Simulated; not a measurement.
# CoPd (R-3m): single point with r2SCANh

Aim: the single point of CoPd with r2SCANh.

All numbers are computed with an electronic-structure code; they aren't measurements. Logs are shortened: lines on timing, memory, paths and dates and some standing lists are left out, and cuts for length are marked.

### 1 The structure

The structure is trigonal, space group R-3m (No. 166). Conventional cell: a = 2.692 Å, b = 2.692 Å, c = 12.882 Å, α = 90.00°, β = 90.00°, γ = 120.00°. Pd (site symmetry -3m) is surrounded by 6 Co at 2.65 Å and 6 Pd at 2.69 Å. Co (site symmetry -3m) is surrounded by 6 Pd at 2.65 Å and 6 Co at 2.69 Å.

The cell comes from a database or a generator and needn't be the stable form of this composition.

### 2 Single point, r2SCANh, collinear spin, ferromagnetic start

input.yaml reads:

```yaml
crystal:
  lattice:
    - [1.3459330638, 0.7770748167, 4.2939193827]
    - [-1.3459330638, 0.7770748167, 4.2939193827]
    - [0.0, -1.5541496334, 4.2939193827]
  atoms:
    - { symbol: Pd, position: [0.5, 0.5, 0.5] }
    - { symbol: Co, position: [0.0, 0.0, 0.0], spin: 2.0 }
hamiltonian:
  xc: r2scanh
  pseudopotentials: { kind: paw }
magnetization:
  spin_polarized: true
kpoints:
  mp_grid: { grid: [6, 6, 6] }
scf:
  occupations: { method: fermi_dirac, width: 0.05 }
output:
  forces: true
  stress: true
  eigenvalues: true
  write_density: true
  write_potential: true
  elf: true
  volumetric_format: npy
```

Potentials or basis: built-in PAW.

On the command line:

```bash
dft run input.yaml --threads 2 --pin off --max-ram 5632MiB --backend cpu --events-out ev --progress --plain --runs-dir out
```

The program printed:

```text
Warning: output.stress: scf.convergence.dr2_threshold = 1e-7 eV (the SCF's general default) is looser than the 2e-10 eV advised for a printed stress (1e-10 eV for each atom of the cell: 2). What an SCF threshold leaves in a stress goes as its square root, and in the free energy as the threshold itself, and one threshold admits the most on a small cell: of the crystals measured, under no hybrid functional and no lock of the moments, on runs that ended without the residual-converged pass, on stresses that held no estimate of that error, the worst erred by over 100 MPa in a component at 1e-7 eV an atom and by under 5 at 1e-10. Set scf.convergence.dr2_threshold to 2e-10 eV or tighter. The threshold is an SCF's pass mark: one that does not reach it within its budget of iterations ends unconverged, or closes short of it on a stop that the run arms, and scf.convergence.dr2_threshold's page says what that costs each kind of run
Warning: output.stress: scf.exx.energy_threshold = 1e-6 eV is looser than the 2e-8 eV advised for a stress under a hybrid functional (1e-8 eV for each atom of the cell: 2). Every SCF of the exchange loop can meet its threshold on dr2 while the loop round them stops early: no threshold on dr2 bounds what that leaves in the stress. Set scf.exx.energy_threshold to 2e-8 eV or tighter. The threshold is the loop's pass mark: a loop that does not reach it within its budget of cycles ends unconverged, and scf.exx.energy_threshold's page has the law
Warning: RAYON_NUM_THREADS=2 ignored (pool sized by the plan → 2); use --threads N
basis.fft_grid_basis auto: the FFT boxes are laid along the combinations [[1, -1, 0], [0, 1, 0], [0, -1, 1]] of the cell's own vectors, 2.692, 4.567 and 2.692 Å long. The dense box has 20×36×20 points. Along the cell's own vectors, as sized, it would have 36×36×36, 3.24 times as many. Of the 12 symmetry operations that the crystal satisfies within crystal.symmetry.tolerance (time reversal apart; of a slab, those that keep its plane) the dense box along the cell's own vectors carries 12, and the one as laid loses 8 of those. basis.fft_grid_basis: typed keeps the cell's own vectors: state it where this run's energies or levels are differenced outside the engine with another run's, or held beside a run that keeps those vectors. Those combinations have planes normal to reciprocal vector 3, as the cell's own vectors have. Each planar average written beside output.write_density, output.write_potential has a row for each plane of the box: 20. The volumetric files lie along those combinations, not along the cell's own vectors: a cube or XSF file states them, and fields.json those of NumPy files.
Engine: dft, aarch64-unknown-linux-gnu
Pseudopotentials: kind: paw
Pseudopotential: Pd, paw, valence charge 18, recommended cutoff 500 eV (meta_gga), Pd.paw
Pseudopotential: Co, paw, valence charge 17, recommended cutoff 500 eV (meta_gga), Co.paw
Functional definition: r2SCANh
  parameter a = 0.1
  parameter k0 = 0.174
  parameter k1 = 0.065
  parameter a1 = 4.9479
  exchange = (1 - a)*r2scan_x(k0 = k0, k1 = k1, a1 = a1) + a*exact_x
  correlation = r2scan_c
Crystal: 2 atoms, lattice volume = 26.946 Å³
Basis set: ecut = 500 eV, 669 PW (Γ), FFT grids on a1−a2, a2, −a2+a3, exchange–correlation on 80×144×80 points (64 copies of the dense FFT grid, shifted against one another)
Bands: 23, of which v1, the nominal top of the filled ones, is band 18 counted from 1 (17 counted from 0)
Symmetry: 12 space group operations
Space group: R-3m (ITA 166), of the structure as read, at distance tolerance 3.0e-5 Å
Magnetic group: BNS 166.97 (UNI 1327), of the structure as read, at distance tolerance 3.0e-5 Å
k-points: 32 of 216
Non-local potential: Pd, projectors of the file, l = 0: 2, l = 1: 2, l = 2: 2, l = 3: 1
Non-local potential: Co, projectors of the file, l = 0: 3, l = 1: 2, l = 2: 3, l = 3: 1
PAW form: soft (Blöchl's): semilocal exchange-correlation on the pseudo side does not see the compensation charge
PAW frozen core: Pd, regenerated for the run's functional, and the local potential with it (the file was generated under x = pbe(κ = 0.804, μ = 0.2195149727645171), c = pbe(β = 0.06672455060314922))
PAW frozen core: Co, regenerated for the run's functional, and the local potential with it (the file was generated under x = pbe(κ = 0.804, μ = 0.2195149727645171), c = pbe(β = 0.06672455060314922))
PAW one-centre angular grid: Pd, 590 points (default); XC on 160 Gauss nodes
PAW one-centre angular grid: Co, 590 points (default); XC on 160 Gauss nodes
[... 167 lines left out ...]
hybrid SCF converged: 4 outer / 94 inner (+32 warm-up), last move |dexx| = 3.93e-8 eV, tail = 2.72e-9 eV
Magnetization: 2.3033 μB (18.6517 up, 16.3483 down)
Absolute magnetization: 2.5376 μB (∫|ρ↑−ρ↓|, with the PAW one-centre terms)
Spin contamination: 0.0642 ħ² per cell (⟨S²⟩ above its minimum at these occupations)
Per-site moments (μB) at R_I (Å): [(0.2316170396802314, 1.0933053176178817), (2.163436026259591, 1.0933053176178817)]
Free energy (F): -12115.611342 eV
Frozen-core exchange: fock
Harris-Foulkes:  -12115.611342 eV  (|F-HF|=5.46e-12)
Internal energy: -12115.607234 eV  (E = F + TS)
E sigma→0 (E₀):  -12115.609288 eV
Entropy (-TS):   -0.004107 eV (-2.054 meV/atom)
Fermi energy:    18.441488 eV
--- Per-component energies (eV) ---
  E_band       = -491.780998
  E_kinetic    = 966.412973
  E_local      = -4778.097907  (includes V_loc(G=0)·N_el)
  E_nonlocal   = 682.284135
  E_hartree    = 1985.201151
  E_xc         = -287.666482
  E_vxc        = -416.497110  (∫ρ·V_xc dr)
  E_exx        = -68.209366  (= α·E_x^exact, valence–valence)
  E_paw        = -5260.436013  (= ΣΔE_a)
  E_vpaw       = -807.812912  (= ΣTr[D̂ρ^β])
  E_aug_tail   = 0.000147  (compensation charges beyond the density's cutoff)
  E_vtau       = 27.945849  (kinetic-family band-sum trace: ∫τ·v_τ [+ j·A + Jᵃ·Aᵃ] dr)
  E_ewald      = -5354.139383
  E_core_change = -0.956489  (= ΣΔE_core)
  E_smearing   = -0.004107  (= −TS)
  E_closure    = -0.000000  (closes the sum)
  Σ components = -12115.611342   (vs F -12115.611342, Δ=-1.82e-12)
--- Forces (eV/Å), atoms counted from 1 ---
  atom   1  Pd     0.00000000     0.00000000     0.00000000
  atom   2  Co     0.00000000     0.00000000     0.00000000
  max |Σ_I F_I| component: 3.70e-28 eV/Å
--- Stress (GPa, compression-positive) ---
        3.862494       0.000000       0.000000
        0.000000       3.862494      -0.000000
        0.000000      -0.000000      -2.437289
  P = ⅓ Tr σ = 1.7626 GPa (17.626 kbar)
--- Band table (eV; the first three rows and the last of 64) ---
  k-point 0 ↑: bands = ["-84.0864", "-70.2913", "-45.5648", "-45.3956", "-45.3956", "-34.8056", "-34.5010", "-34.5010", "9.4645", "12.0747", "13.8035", "13.8035", "14.3919", "14.3919", "14.6322", "15.1960", "15.1960", "16.9418", "16.9418", "18.7814", "25.3641", "36.6298", "38.4989"]
  k-point 1 ↑: bands = ["-84.0833", "-70.2779", "-45.5614", "-45.4221", "-45.4025", "-34.7927", "-34.6130", "-34.5291", "10.3925", "12.6818", "13.4634", "14.0287", "14.0964", "14.6365", "14.7029", "15.0059", "15.3535", "15.6302", "16.7294", "21.2482", "25.7896", "34.0688", "37.3781"]
  k-point 2 ↑: bands = ["-84.0770", "-70.2506", "-45.5543", "-45.4748", "-45.4160", "-34.8326", "-34.7659", "-34.5839", "12.2399", "12.7422", "13.1716", "13.7232", "14.2313", "14.3672", "14.5879", "15.2219", "16.2438", "16.6736", "16.9955", "23.9373", "26.5884", "29.0351", "32.7207"]
  k-point 31 ↓: bands = ["-80.3311", "-69.9931", "-41.6853", "-41.6551", "-41.6551", "-34.4779", "-34.1817", "-34.1817", "11.5461", "11.6096", "14.3841", "14.9717", "14.9717", "16.0037", "16.7517", "16.7517", "16.9828", "16.9828", "21.1665", "21.1665", "32.7311", "35.2745", "37.3217"]
```

rho_z.tsv:

```text
# z_ang	rho[e/angstrom^3]	rho_spin[e/angstrom^3]
# format = dft-planar-average/11
# lattice	1.345933064	0.777074817	4.293919383
# lattice	-1.345933064	0.777074817	4.293919383
# lattice	0.000000000	-1.554149633	4.293919383
# sites	2
# site	46	0.000000000	-0.000000000	6.440879074
# site	27	0.000000000	0.000000000	0.000000000
0.000000	2.060956e0	2.790349e-1
0.228326	1.883076e0	2.459676e-1
0.456652	1.475822e0	1.731321e-1
0.684978	1.084641e0	1.056100e-1
0.913304	8.697367e-1	6.270675e-2
1.141631	8.560817e-1	3.954904e-2
[... 12 lines left out ...]
4.109870	1.475822e0	1.731321e-1
4.338196	1.883076e0	2.459676e-1
```

Run time: 2.5 min. Hardware: 2 threads of Arm Neoverse V1, shared host; peak memory 1.5 GiB.

What came out:

- Free energy: -12115.6113 eV
- Pressure: 1.8 GPa
- Band gap on the k mesh: none (metal or under the smearing width)
- Net moment: 2.30 μB per cell
- Absolute moment: 2.54 μB per cell
- Site moments: Pd +0.23; Co +2.16 μB

Caveat: the k mesh is coarse (spacing up to 0.46 Å⁻¹), so the values aren't converged, least of all with exact exchange; the magnetic or orbital state may not be the lowest; the pressure holds a Pulay correction of +0.4 GPa for the finite cutoff; the PAW data sets come from PBE, with cores solved anew for the run's functional, which leaves a small shift of forces and pressure; the thresholds are loose for stress.
